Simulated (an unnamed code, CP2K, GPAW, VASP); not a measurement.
**CdS: energy against volume and a worked fit**

```cif
data_structure
_symmetry_space_group_name_H-M 'F-43m'
_symmetry_Int_Tables_number 216
_cell_length_a 5.8330
_cell_length_b 5.8330
_cell_length_c 5.8330
_cell_angle_alpha 90.000
_cell_angle_beta 90.000
_cell_angle_gamma 90.000
_cell_volume 198.46
loop_
_atom_site_label
_atom_site_type_symbol
_atom_site_symmetry_multiplicity
_atom_site_Wyckoff_symbol
_atom_site_fract_x
_atom_site_fract_y
_atom_site_fract_z
_atom_site_occupancy
Cd1 Cd 4 a 0.00000 0.00000 0.00000 1
S1 S 4 c 0.25000 0.25000 0.25000 1
```

The cell was scaled at fixed shape and fractions and run with CP2K, POTENTIAL_UZH Cd GTH-PBE-q12, S GTH-PBE-q6; TZVP-MOLOPT-PBE-GTH basis; PBEsol, k mesh 8 × 8 × 8 on the cell of 2 atoms, fermi-dirac occupations of 0.05 eV, no spin polarisation, no spin-orbit coupling. The potentials were made for PBE. Energies are those that the program minimises, any entropy of the smearing included.

```csv
V (Å³/atom),energy over the lowest row (meV/atom)
23.3192,25.98
23.8154,12.53
24.3115,?
24.8077,0.03
25.3038,0.00
25.8000,3.54
26.2961,10.28
```

**Question.** Fit the third-order Birch-Murnaghan form, give V0, B0 and B′, and predict the energy left open.

**Answer.** With y = (V0/V)^(2/3), E = E0 + (9 V0 B0/16) [(y - 1)³ B′ + (y - 1)² (6 - 4y)]. Least squares through the rows shown give V0 = 25.0579 Å³/atom, E0 = -0.46 meV, B0 = 61.47 GPa (1 eV/Å³ = 160.218 GPa) and B′ = 4.55, with a largest miss of 0.01 meV. At V = 24.3115 the form with these constants gives 4.05 meV; the run gave 4.05 meV an atom. Other set-ups at this level, from all their volumes (Å³/atom, GPa): GPAW, PAW data sets generated for this functional: V0 24.633, B0 62.07; the unnamed code, all-electron LAPW, scalar-relativistic: V0 24.707, B0 61.39; VASP, PBE PAW files Cd, S, 520 eV (made for PBE): V0 24.867, B0 61.24.

The energy well is smooth and slightly lopsided. The volumes 23.8154 and 26.2961 Å³/atom lie almost equally far from the fitted minimum, yet the compressed cell costs 12.53 meV/atom and the expanded one 10.28. Squeezing the Cd–S bonds raises the Pauli repulsion between filled shells steeply, while stretching them meets a bonding attraction that weakens with distance; the positive B′ expresses the same anharmonicity. The modest bulk modulus fits an open tetrahedral network of long, polar bonds.

Recovering the omitted energy shows that the form interpolates well within the sampled range, but it doesn't test the accuracy of the equilibrium volume. The set-ups differ in V0 by far more than the fit's residual could explain, possibly through their treatment of the core and the basis. Their bulk moduli agree closely, though they don't fall steadily with increasing volume: the CP2K value breaks that order. A single zinc-blende curve can't settle the competition with wurtzite, the usual ground-state form of CdS.

Cost of the runs:

|  | GPAW | unnamed code | VASP |
| --- | --- | --- | --- |
| wall time | – | 104 s | – |
| run on | – | 1 thread | – |
| processor | – | Arm Neoverse V1 | – |
| launch command | `gpaw-setup -f PBEsol Cd S; OMP_NUM_THREADS=1 python run.py` | not recorded | `mpirun -np 1 vasp_std > vasp.out` |

Each run was timed once on a host shared with other jobs, which can slow it. Each covers the whole scan over volumes. The unnamed code was a development build.
